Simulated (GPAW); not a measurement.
# MnIr (R-3m) in GPAW: equation of state with r2SCAN

Aim: the equation of state of MnIr with r2SCAN.

Program: GPAW 26.7.0. These are calculated values, not measurements. Logs are shortened: lines on timing, memory, paths and dates and some standing lists are left out, and cuts for length are marked. The log counts tension as positive stress, the text compression.

## (1) Starting point

Symmetry: R-3m, No. 166, trigonal system. Conventional cell: a = 2.649 Å, b = 2.649 Å, c = 12.720 Å, α = 90.00°, β = 90.00°, γ = 120.00°. Ir (site symmetry -3m) has 6 Mn at 2.61 Å and 6 Ir at 2.65 Å as nearest neighbours. Mn (site symmetry -3m) has 6 Ir at 2.61 Å and 6 Mn at 2.65 Å as nearest neighbours.

The cell comes from a database or a generator and needn't be the stable form of this composition.

## (2) Equation of state, r2SCAN, collinear spin, ferromagnetic start

run.py reads:

```python
from ase import Atoms
from ase.eos import EquationOfState
from ase.io import Trajectory
from ase.units import GPa
from ase.parallel import parprint
from gpaw import GPAW, PW

atoms = Atoms(['Ir', 'Mn'],
              cell=[[1.3245967099, 0.764756267, 4.2398614195],
                    [-1.3245967099, 0.764756267, 4.2398614195],
                    [0.0, -1.5295125341, 4.2398614195]],
              scaled_positions=[[0.0, 0.0, 0.0],
                                [0.5, 0.5, 0.5]],
              pbc=True)
atoms.set_initial_magnetic_moments([0.6, 4.0])

traj = Trajectory('eos.traj', 'w')
volumes, energies = [], []
for x in [0.94, 0.96, 0.98, 1.0, 1.02, 1.04, 1.06]:
    a = atoms.copy()
    a.set_cell(atoms.cell * x**(1 / 3), scale_atoms=True)
    calc = GPAW(mode=PW(600),
                xc='MGGA_X_R2SCAN+MGGA_C_R2SCAN',
                kpts={'size': (8, 8, 8), 'gamma': True},
                occupations={'name': 'fermi-dirac', 'width': 0.05},
                nbands=28,
                convergence={'density': 1e-05, 'energy': 1e-05},
                maxiter=150,
                txt=f'eos-{x:.2f}.txt')
    a.calc = calc
    energies.append(a.get_potential_energy(force_consistent=True))
    volumes.append(a.get_volume())
    p = -a.get_stress()[:3].mean() / GPa
    calc.write(f'eos-{x:.2f}.gpw')
    traj.write(a)
    parprint(f'{x:.2f} {volumes[-1]:10.4f} A^3 {energies[-1]:14.6f} eV {p:9.3f} GPa', flush=True)

v0, e0, B = EquationOfState(volumes, energies, eos='birchmurnaghan').fit()
parprint(f'V0 = {v0:.4f} A^3, E0 = {e0:.6f} eV, B0 = {B / GPa:.2f} GPa')
```

Potentials or basis: GPAW PAW data sets (gpaw-data 1.2.1), pw.

On the command line:

```bash
$ OMP_NUM_THREADS=1 mpirun -n 4 gpaw python run.py
```

The program printed:

```text
__  _  _
 | _ |_)|_||  |
 |__||  | ||/\| - 26.7.0

Input parameters:
  mode=PW(ecut=600.0),
  convergence={'density': 1e-05, 'energy': 1e-05},
  kpts=MonkhorstPack(size=(8, 8, 8), gamma=True),
  maxiter=150,
  nbands=28,
  occupations=Occupations(name='fermi-dirac', width=0.05),
  xc=XC(name='MGGA_X_R2SCAN+MGGA_C_R2SCAN')

Diagonalizing LCAO Hamiltonian
Converting LCAO to pw mode

       Mn

       Ir

Atoms  # Å, Bohr magnetons
|   | symbol |        x |         y |        z |    initial magnetic moments |
|---|--------|----------|-----------|----------|-----------------------------|
| 0 |     Ir | 0.000000 |  0.000000 | 0.000000 | ( 0.0000,  0.0000,  0.6000) |
| 1 |     Mn | 0.000000 | -0.000000 | 6.229964 | ( 0.0000,  0.0000,  4.0000) |

Unit cell  # Å
| periodic |         x |         y |        z |  lengths |    angles |
|----------|-----------|-----------|----------|----------|-----------|
|      yes |  1.297557 |  0.749145 | 4.153309 | 4.415297 | 34.180480 |
|      yes | -1.297557 |  0.749145 | 4.153309 | 4.415297 | 34.180480 |
|      yes |  0.000000 | -1.498289 | 4.153309 | 4.415297 | 34.180480 |

Number of symmetries: 12
Symmetry operations  # r_c * U_cc + t_c -> r_c
|    | kind |            matrix            |
|----|------|------------------------------|
|  0 |  E   |  1, 0, 0,  0, 1, 0,  0, 0, 1 |
|  1 |  σ   |  1, 0, 0,  0, 0, 1,  0, 1, 0 |
|  2 |  σ   |  0, 1, 0,  1, 0, 0,  0, 0, 1 |
|  3 |  C3  |  0, 1, 0,  0, 0, 1,  1, 0, 0 |
|  4 |  C3  |  0, 0, 1,  1, 0, 0,  0, 1, 0 |
|  5 |  σ   |  0, 0, 1,  0, 1, 0,  1, 0, 0 |
|  6 |  C2  |  0, 0,-1,  0,-1, 0, -1, 0, 0 |
|  7 |  S6  |  0, 0,-1, -1, 0, 0,  0,-1, 0 |
|  8 |  S6  |  0,-1, 0,  0, 0,-1, -1, 0, 0 |
|  9 |  C2  |  0,-1, 0, -1, 0, 0,  0, 0,-1 |
| 10 |  C2  | -1, 0, 0,  0, 0,-1,  0,-1, 0 |
| 11 |  i   | -1, 0, 0,  0,-1, 0,  0, 0,-1 |

BZ-sampling:
  Number of BZ points: 512
  Number of IBZ points: 65

  Monkhorst-Pack size: [8, 8, 8]
  Monkhorst-Pack shift: [0.0625, 0.0625, 0.0625]

K-points  # in reciprocal-cell coordinates
|     |                                coordinates |     weight |
|-----|--------------------------------------------|------------|
|   0 | (  0.00000000,   0.00000000,   0.00000000) | 0.00195312 |
|   1 | (  0.12500000,   0.00000000,  -0.12500000) | 0.01171875 |
|   2 | (  0.12500000,   0.00000000,   0.00000000) | 0.01171875 |
|   3 | (  0.12500000,   0.12500000,  -0.12500000) | 0.01171875 |
|   4 | (  0.12500000,   0.12500000,   0.00000000) | 0.01171875 |
|   5 | (  0.12500000,   0.12500000,   0.12500000) | 0.00390625 |
|   6 | (  0.25000000,  -0.12500000,  -0.12500000) | 0.01171875 |
|   7 | (  0.25000000,   0.00000000,  -0.25000000) | 0.01171875 |
|   8 | (  0.25000000,   0.00000000,  -0.12500000) | 0.02343750 |
|   9 | (  0.25000000,   0.00000000,   0.00000000) | 0.01171875 |
| ... |                                            |            |
|  64 | (  0.50000000,   0.50000000,   0.50000000) | 0.00195312 |

Plane wave coefficients: 821
Cutoff: 600.0 eV

Spin-components: 2 (collinear spins)
Bands:           28
Projectors:      12
Spin-degeneracy: 1
Datatype:        complex128

Parallelization:
  kpt:    4
  domain: 1
  band:   1

Density:
  Valence electrons: 30.0
  Components: 2
  Grid points: [25 25 25]
  Charge: 0.0  # |e|

Potential:
  Grid points: [25 25 25]

species:
  Ir:
    name:    Iridium
    Z:       77.0
    valence: 15
    core:    62
    charge:  0.0  # [|e|]
    compensation charges:
      type: gauss
      rc: 0.40  # [Å]
      lmax: 2
    cutoffs:
      filter: 2.40  # [Å]
      core: 2.36  # [Å]
    projectors
    | kind |    occ | energy [eV] | rcut [Å] |
    |------|--------|-------------|----------|
    |   6s |  2.000 |      -6.307 |    1.296 |
    |   5p |  6.000 |     -54.741 |    1.328 |
    |   6p |  0.000 |      -1.224 |    1.328 |
    |   5d |  7.000 |      -7.169 |    1.286 |
    |    s |        |      20.905 |    1.296 |
    |    d |        |      20.043 |    1.286 |

    Using partial waves for Ir as LCAO basis

  Mn:
    name:    Manganese
    Z:       25.0
    valence: 15
    core:    10
    charge:  0.0  # [|e|]
    compensation charges:
      type: gauss
      rc: 0.38  # [Å]
      lmax: 2
    cutoffs:
      filter: 2.14  # [Å]
      core: 0.86  # [Å]
    projectors
    | kind |    occ | energy [eV] | rcut [Å] |
    |------|--------|-------------|----------|
    |   3s |  2.000 |     -85.859 |    1.275 |
    |   4s |  2.000 |      -5.106 |    1.275 |
    |   3p |  6.000 |     -54.597 |    1.281 |
    |   4p |  0.000 |      -1.371 |    1.281 |
    |   3d |  5.000 |      -6.771 |    1.138 |
    |    d |        |      20.441 |    1.138 |

    Using partial waves for Mn as LCAO basis

Reference energy: -515998.937408  # eV

eigensolver:
  PPCG
  Converge bands: occupied
  niter=2

density mixing:
  MSR1-Mixer
  Pratt-step length: 0.05
  Maximum mixing coefficient: 0.75
  Old densities: 10
  SVD Regularization: 0.005
  Good broyden scale: 1.0
  Trust region scale: 1.0
  Backstep threshold: 4.0
  History deletion threshold: 6.0
  Fourier metric: weight=20.0, sigma=0.015

occupation numbers:
  Fermi-Dirac:
    width: 0.0500  # eV

poisson solver:
  ecut: 4800.0  # eV

xc functional:
  name: MGGA_X_R2SCAN+MGGA_C_R2SCAN with 2 nearest neighbor stencil

convergence criteria:
- Maximum integral of absolute [dens]ity change: 1e-05 electrons / valence electron
- Maximum [total energy] change in last 3 cyles: 1e-05 eV / valence electron
- Maximum integral of absolute [eigenst]ate change: 4e-08 eV^2 / valence electron
maximum number of iterations: 150

SCF iterations
|iter     | |      energy | eigst |  dens |  magmom |
|---------|-|-------------|-------|-------|---------|
|iter:   1| |  -43.237676 | +0.22 |       |  +4.6052|
|iter:   2| |  -38.711402 | -1.50 | -1.14 |  +4.5503|
|iter:   3| |  -38.848885 | -2.40 | -1.19 |  +4.0809|
|iter:   4| |  -38.990914 | -2.62 | -1.41 |  +3.7858|
|iter:   5| |  -39.018786 | -2.80 | -1.52 |  +3.4376|
|iter:   6| |  -39.033200 | -3.40 | -2.07 |  +3.3322|
|iter:   7| |  -39.035539 | -3.94 | -2.36 |  +3.2555|
|iter:   8| |  -39.035659 | -4.87 | -2.83 |  +3.2235|
|iter:   9| |  -39.035653c| -5.03 | -3.04 |  +3.2082|
|iter:  10| |  -39.035596c| -6.02 | -3.43 |  +3.2035|
|iter:  11| |  -39.035597c| -6.31 | -3.75 |  +3.2037|
|iter:  12| |  -39.035568c| -6.52 | -4.03 |  +3.2019|
|iter:  13| |  -39.035564c| -7.76c| -4.57 |  +3.2018|
|iter:  14| |  -39.035552c| -7.70c| -4.79 |  +3.2008|
|iter:  15| |  -39.035556c| -7.90c| -5.11c|  +3.2011|

Converged in 15 steps
Energy contributions relative to reference atoms: (reference = -515998.937408)

Energy contributions:
  Kinetic:          48.595882
  Coulomb:         -41.735497
  Zero:             -0.058586
  External:          0.000000
  Xc:              -45.829479
  Entropy:          -0.015751
  Spinorbit:         0.000000
  ----------------------------
  Free energy:     -39.043431
  Extrapolated:    -39.035556

dipole moment: (-0.000000, 0.000000, -45.244302)  # |e|*Ang

Total magnetic moment: (0.000000, 0.000000, 3.201133)

Local magnetic moments
|        x |        y |        z |
|----------|----------|----------|
| 0.000000 | 0.000000 | 0.100938 |  # Ir   0
| 0.000000 | 0.000000 | 3.005535 |  # Mn   1

Fermi level: 13.930
Eigenvalues  # (at kpt = [0.000, 0.000, 0.000])
| band index |      eig [eV] | occ [0-1] |      eig [eV] | occ [0-1] |
|------------|---------------|-----------|---------------|-----------|
|          0 |       -70.294 |     1.000 |       -65.930 |     1.000 |
|        ... |               |           |               |           |
|          8 |         6.128 |     1.000 |         6.496 |     1.000 |
|          9 |         9.418 |     1.000 |         9.867 |     1.000 |
|         10 |         9.418 |     1.000 |         9.868 |     1.000 |
|         11 |        10.530 |     1.000 |        12.325 |     1.000 |
|         12 |        10.649 |     1.000 |        12.326 |     1.000 |
|         13 |        10.650 |     1.000 |        13.428 |     1.000 |
[... 8 lines left out ...]
|         22 |        35.933 |     0.000 |        36.856 |     0.000 |
|         23 |        35.933 |     0.000 |        36.856 |     0.000 |
|        ... |               |           |               |           |
|         27 |        41.740 |     0.000 |        43.282 |     0.000 |

No gap
No difference between direct/indirect transitions

Stress tensor  # eV/Ang^3
|         x |         y |         z |
|-----------|-----------|-----------|
| -0.311938 | -0.000000 |  0.000000 |
| -0.000000 | -0.311938 | -0.000000 |
|  0.000000 | -0.000000 | -0.227879 |

# Writing to eos-0.94.gpw (mode='')
```

eos-0.96.txt:

```text
SCF iterations
|iter     | |      energy | eigst |  dens |  magmom |
|---------|-|-------------|-------|-------|---------|
|iter:   1| |  -43.396244 | +0.22 |       |  +4.6052|
|iter:   2| |  -38.857843 | -1.52 | -1.17 |  +4.5550|
|iter:   3| |  -38.999197 | -2.44 | -1.21 |  +4.1141|
|iter:   4| |  -39.091425 | -2.77 | -1.42 |  +3.8985|
[... 57 lines left out ...]
|        ... |               |           |               |           |
|         27 |        40.945 |     0.000 |        42.555 |     0.000 |

No gap
No difference between direct/indirect transitions

Stress tensor  # eV/Ang^3
|         x |         y |         z |
|-----------|-----------|-----------|
| -0.273736 | -0.000000 |  0.000000 |
|  0.000000 | -0.273736 | -0.000000 |
|  0.000000 | -0.000000 | -0.181195 |

# Writing to eos-0.96.gpw (mode='')
```

Run time: 19 min. Hardware: 4 MPI ranks of Arm Neoverse V2, shared host; peak memory 0.99 GiB.

Results:

```yaml
Equilibrium_volume: "14.05 Å³/atom (rough: see the caveat)"
Bulk_modulus_at_fixed_shape_and_positions: 276 GPa (rough)
```

Energy against volume, from the lowest point:
| volume (Å³/atom) | energy (meV/atom) |
| --- | --- |
| 12.112 | 253.04 |
| 12.369 | 184.79 |
| 12.627 | 127.09 |
| 12.885 | 80.32 |
| 13.143 | 44.13 |
| 13.400 | 17.66 |
| 13.658 | 0.00 |

Caveat: the fit is doubtful: noisy points or a state that changes with volume; the minimum lies near or beyond the end of the volumes run; the cell was scaled at fixed shape and fractional positions, which overstates the stiffness of a crystal with free parameters, most of all of layers and chains; the PAW data sets were made with another functional, which shifts forces and pressure a little; the program warned that so skewed a cell can give wrong results.
